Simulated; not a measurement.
## Calculated with an electronic-structure code: ScAgSn, single run

The command:

```bash
dft run input.yaml --threads 1 --pin off --max-ram 2560MiB --backend cpu --events-out ev --progress --plain --runs-dir out
```

input.yaml:

```yaml
crystal:
  lattice:
    - [3.546387, 6.14252, 0.0]
    - [-3.546387, 6.14252, 0.0]
    - [0.0, 0.0, 4.345601]
  atoms:
    - { symbol: Sc, position: [0.5618, 0.4382, 0.5] }
    - { symbol: Sc, position: [0.4382, 0.0, 0.5] }
    - { symbol: Sc, position: [0.0, 0.5618, 0.5] }
    - { symbol: Ag, position: [0.2434, 0.7566, 0.0] }
    - { symbol: Ag, position: [0.7566, 0.0, 0.0] }
    - { symbol: Ag, position: [0.0, 0.2434, 0.0] }
    - { symbol: Sn, position: [0.6667, 0.6666, 0.0] }
    - { symbol: Sn, position: [0.3333, 0.3334, 0.0] }
    - { symbol: Sn, position: [0.0, 0.0, 0.5] }
  symmetry: { tolerance: 0.0003 }
kpoints:
  mp_grid: { grid: [3, 3, 4], shift: [0, 0, 0] }
magnetization:
  spin_polarized: false
scf:
  occupations: { method: fermi_dirac, width: 0.3 }
  n_extra_bands: 0
  max_iter: 60
hamiltonian:
  pseudopotentials: { kind: paw }
  xc: pbe
basis:
  ecutwfc: 420
output:
  forces: true
  stress: true
  eigenvalues: true
```

Origin of the cell: a database entry, scaled a little.

Output:

```
Error: inconsistent input (scf.n_extra_bands, scf.occupations.method): n_bands = 66 leaves no empty band above the 66 bands per channel that the deck's 132 electrons occupy, and the occupations search for the Fermi level (a smearing at a finite width, or tetrahedra): a level found among occupied bands alone can fill a metal as an insulator; raise scf.n_extra_bands until at least […]
```

Question: What is wrong with this input?

Answer: It holds too few bands: `scf.n_extra_bands` typed as 0; `scf.occupations` typed as { method: fermi_dirac, width: 0.3 }. The program refused the input.

Timing: the run behind this (9 atoms in its input) lasted 0.07 s of wall time on one thread (processor not recorded). The program was a development build.
